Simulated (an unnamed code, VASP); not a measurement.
One calculation of Sr3SnO, two programs

```
Sn Sr O
1.0
     5.12000    0.00000    0.00000
     0.00000    5.12000    0.00000
     0.00000    0.00000    5.12000
Sn Sr O
1 3 1
Direct
  0.00000 0.00000 0.00000
  0.50000 0.50000 0.00000
  0.50000 0.00000 0.50000
  0.00000 0.50000 0.50000
  0.50000 0.50000 0.50000
```

Alike in both runs: task single point; functional PBE; k mesh 5 × 5 × 5; occupations gaussian, width 0.011 eV; no spin polarisation.

|  | VASP | unnamed code |
| --- | --- | --- |
| version | VASP 6.6.1 | unnamed code |
| potentials or method | VASP PAW PBE potentials, release 64 (Sn_d, Sr_sv, O) | unnamed-code PAW |
| plane-wave cutoff (eV) | 520 | 420 |
| valence electrons in the cell | 50 | 50 |

```csv
,VASP,unnamed code,unnamed code less VASP
gap on the k mesh at the Fermi level (eV),none,none,-
pressure (GPa),1.6,1.5,-0.20
```

A gap of «none» marks a metal or a gap that the smearing closes.

Cost of the runs:

- unnamed code: 4 s of wall time on 2 threads of an Intel Xeon at 2.5 GHz (Skylake/Cascade Lake), started by `dft run input.yaml --threads 2 --pin off --max-ram 5632MiB --backend cpu --events-out ev --progress --plain --runs-dir out`.

Each run was timed once on a shared host, so it is rough. A time includes anything else that the run computed. The unnamed code was a development build.
